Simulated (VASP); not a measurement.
A run of VASP 6.6.1 is set up as follows.

INCAR

```
SYSTEM = AgI
ALGO = Normal
EDIFF = 1E-6
ENCUT = 520
GGA = PE
ISIF = 2
ISMEAR = 0
LASPH = .True.
LCHARG = .False.
LREAL = .False.
LWAVE = .False.
NBANDS = 16
NELM = 80
PREC = Accurate
SIGMA = 0.01
```

KPOINTS

```
k-points
0
Gamma
  5 5 5
  0 0 0
```

The input POSCAR:

```
AgI
1.0
    0.0000000000      2.9285000000      2.9285000000
    2.9285000000      0.0000000000      2.9285000000
    2.9285000000      2.9285000000      0.0000000000
Ag I
1 1
Direct
    0.5000000000      0.5000000000      0.5000000000
    0.0000000000      0.0000000000      0.0000000000
```

Potentials or basis: VASP PAW PBE potentials, release 64 (Ag, I).

Command:

```sh
$ cat potpaw_PBE.64/Ag/POTCAR potpaw_PBE.64/I/POTCAR > POTCAR
$ mpirun -np 1 vasp_std > vasp.out
```

Q: Estimate the pressure.

A: 8.0 GPa.

Q: What does it give for the band gap on the k mesh?

A: 0.81 eV, indirect (least direct gap 2.91 eV).

Caveat: spin-orbit coupling is left out, which moves the levels of the heavy elements; an odd mesh through Γ misses points on the zone boundary, where band edges often lie. PBE gaps usually lie below the measured ones, often by a third to a half.

Run time: the PBE single point behind this (2 atoms in its input) took 5.5 s of wall time on one MPI rank of Intel Xeon 6975P-C (Granite Rapids). The host was shared with other jobs, which can slow a run.
